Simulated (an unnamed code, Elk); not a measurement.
EuN: Fourier components of the all-electron density

```
Eu N
1.0
     0.00000    2.53470    2.53470
     2.53470    0.00000    2.53470
     2.53470    2.53470    0.00000
Eu N
1 1
Direct
  0.00000 0.00000 0.00000
  0.50000 0.50000 0.50000
```

Atoms are numbered in the order listed.

Conventional cell: a = 5.069 Å, b = 5.069 Å, c = 5.069 Å, α = 90.00°, β = 90.00°, γ = 90.00°. Eu (atom 1) has 6 N at 2.53 Å as nearest neighbours. N (atom 2) is surrounded by 6 Eu at 2.53 Å.

The cell is the one relaxed in the Materials Project (mp-20340), not relaxed further here; entries there can be hypothetical.

Semilocal functionals without a Hubbard term describe localised f shells poorly; where the shell is localised, the real material differs.

Runs of this kind can end on a higher state of the open shell or of the magnetic order, so this needn't be the ground state of the method.

No spin–orbit coupling, which matters for the heavy atoms here.

Computed with Elk 11.2.3 with local patches, DFT, PBE, all-electron APW+lo, Dirac cores, scalar-relativistic bands.

Sampling and basis: a Γ-centred 10×10×10 k mesh, Fermi–Dirac smearing of 0.0272 eV, R·Kmax = 8 on the mean sphere radius, lmax = 10, spin-polarised from start moments Eu1 up, N2 down, ending with a cell moment of 6.00 μB; the unnamed code's LAPW agrees with Elk's plain run of this crystal in finding no gap and within 0.2 μB a magnetic atom in the moment (where the two part, Elk's levels and gaps are left out).

|F| is in electrons for the cell listed above (2 atoms), for atoms at rest (no thermal factor, no anomalous dispersion); h k l refer to that cell's reciprocal vectors, one member of each set of equal d and |F|.

| h k l | count | d (Å) | sin θ/λ (1/Å) | F modulus (e) |
| --- | --- | --- | --- | --- |
| 1 0 0 | 8 | 2.9268 | 0.171 | ? |
| 1 0 1 | 6 | 2.5347 | 0.197 | 56.69 |
| 1 0 -1 | 12 | 1.7923 | 0.279 | 49.76 |
| 2 1 2 | 24 | 1.5285 | 0.327 | 40.41 |
| 0 2 0 | 8 | 1.4634 | 0.342 | 45.22 |
| 2 0 2 | 6 | 1.2674 | 0.395 | 41.97 |
| 0 2 -1 | 24 | 1.1630 | 0.430 | 35.59 |
| 2 -1 1 | 24 | 1.1336 | 0.441 | 39.42 |
| 3 2 3 | 24 | 1.0348 | 0.483 | 37.38 |
| 3 0 0 | 8 | 0.9756 | 0.513 | 32.28 |
| 1 -2 -2 | 24 | 0.9756 | 0.513 | 32.24 |
| 4 2 2 | 12 | 0.8962 | 0.558 | 34.17 |
| 1 2 -2 | 48 | 0.8569 | 0.584 | 29.71 |
| 3 3 4 | 24 | 0.8449 | 0.592 | 32.88 |
| 3 0 3 | 6 | 0.8449 | 0.592 | 32.83 |
| 1 3 4 | 24 | 0.8015 | 0.624 | ? |
| 0 4 1 | 24 | 0.7731 | 0.647 | 27.66 |
| 4 2 4 | 24 | 0.7642 | 0.654 | 30.64 |
| 0 0 4 | 8 | 0.7317 | 0.683 | 29.72 |
| 4 0 3 | 24 | 0.7099 | 0.704 | 25.90 |
| 0 3 -2 | 24 | 0.7099 | 0.704 | 25.94 |
| 3 -2 1 | 24 | 0.7030 | 0.711 | 28.82 |
| 2 5 1 | 48 | 0.6774 | 0.738 | 28.02 |
| 1 1 5 | 24 | 0.6600 | 0.758 | 24.49 |
| 4 2 -1 | 48 | 0.6600 | 0.758 | 24.46 |
| 4 0 4 | 6 | 0.6337 | 0.789 | 26.54 |
| 0 2 5 | 24 | 0.6193 | 0.807 | ? |
| 1 5 0 | 24 | 0.6148 | 0.813 | 25.96 |
| 1 4 5 | 24 | 0.6148 | 0.813 | 25.91 |
| 3 0 -3 | 12 | 0.5974 | 0.837 | 25.34 |

Task: Fill in the row 1 0 0.

Result: |F| = 48.24 e.

Task: Fill in the row 1 3 4.

Result: |F| = 31.68 e.

Task: Fill in the row 0 2 5.

Result: |F| = 23.22 e.

Task: What is F(000)?

Result: The number of electrons in the cell, 70.

Wall times with 2 atoms in the input: unnamed code, 52 s, on one thread (processor not recorded). Time covers all that its run computed. The unnamed code was a development build.
